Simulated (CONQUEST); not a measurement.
GeSe:

```
CELL_PARAMETERS angstrom
3.82000 0.00000 0.00000
0.00000 4.38000 0.00000
0.00000 0.00000 10.79000
ATOMIC_POSITIONS crystal
Se 0.25738 0.50945 0.14429
Se 0.24965 0.99825 0.64440
Se 0.74077 0.00189 0.34970
Se 0.74619 0.48771 0.84708
Ge 0.25006 0.11325 0.87801
Ge 0.25097 0.39055 0.37794
Ge 0.76046 0.61234 0.61839
Ge 0.75127 0.89092 0.12025
```

The cell isn't the ideal one: atoms moved at random, drawn with an rms of 0.05 Å.

Base run:

| Property | Result |
| --- | --- |
| Program | CONQUEST 1.3 |
| Functional | PBE |
| Potentials or basis | PseudoDojo NC PBE, DZ, grid cutoff 120 Ha |
| k mesh | 7 × 6 × 3 |
| Occupations | fermi-dirac, width 0.05 eV |
| Spin | no spin polarisation |

Its results: band gap on the k mesh 0.75 eV, direct; pressure 8.8 GPa; largest force 1.595 eV/Å.

Task: After a change of settings the same cell gave: band gap on the k mesh 0.69 eV, indirect (least direct gap 0.74 eV); pressure 5.2 GPa; largest force 0.790 eV/Å. Which change was it?
A. potentials or basis from PseudoDojo NC PBE, DZ, grid cutoff 120 Ha to PseudoDojo NC PBE, SZP, grid cutoff 120 Ha
B. potentials or basis from PseudoDojo NC PBE, DZ, grid cutoff 120 Ha to PseudoDojo NC PBE, SZ, grid cutoff 120 Ha
C. potentials or basis from PseudoDojo NC PBE, DZ, grid cutoff 120 Ha to PseudoDojo NC PBE, DZP, grid cutoff 100 Ha

Result: C.

Caveats: an odd mesh through Γ misses points on the zone boundary, where band edges often lie; the basis of atomic orbitals isn't converged, which shifts pressures, moduli and gaps; the atomic basis is small (some runs).

Time and hardware: 8 timed runs behind this (PBE single point) needed 28 s to 4.7 min of wall time each (median 1.9 min), on one thread of AMD EPYC 7R43 (Zen 3) or Intel Xeon 6975P-C (Granite Rapids). Launch command of the longest: `OMP_NUM_THREADS=1 Conquest`. The hosts were shared with other jobs.
